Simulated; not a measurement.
SrAs2Ru2:

```
Ru Sr As
1.0
    -2.08740    2.08740    5.70048
     2.08740   -2.08740    5.70048
     2.08740    2.08740   -5.70048
Ru Sr As
2 1 2
Direct
  0.75000 0.25000 0.50000
  0.25000 0.75000 0.50000
  0.00000 0.00000 0.00000
  0.35678 0.35678 0.00000
  0.64322 0.64322 0.00000
```

The cell is a database's computed one.

Program: an electronic-structure code. Alike in all runs: potentials or basis built-in PAW; no spin polarisation; cell as given; k mesh 9 × 9 × 9.

Problem. Order these runs on this cell by their pressure, lowest first.
A. level r2SCAN; cutoff (eV) 500; smearing fermi-dirac 0.05 eV; points for each segment of the path 14
B. level BLYP; cutoff (eV) 420; smearing fermi-dirac 0.05 eV; points for each segment of the path 14
C. level PBE; cutoff (eV) 420; smearing gaussian 0.012 eV
D. level revPBE; cutoff (eV) 420; smearing fermi-dirac 0.05 eV; points for each segment of the path 14

Solution. A (-0.3 GPa), C (2.2 GPa), D (4.1 GPa), B (8.5 GPa).

Caveats: the PAW data sets come from PBE, with cores solved anew for the run's functional, which leaves a small shift of forces and pressure (some runs).

Wall-clock times with 5 atoms in the input: PBE single point, 3.9 s; BLYP band structure, 9 s; revPBE band structure, 13 s; r2SCAN band structure, 19 s. They ran on 2 threads of Intel Xeon 6975P-C (Granite Rapids). This isn't a like-for-like benchmark. The hosts were shared with other jobs. The program was a development build.
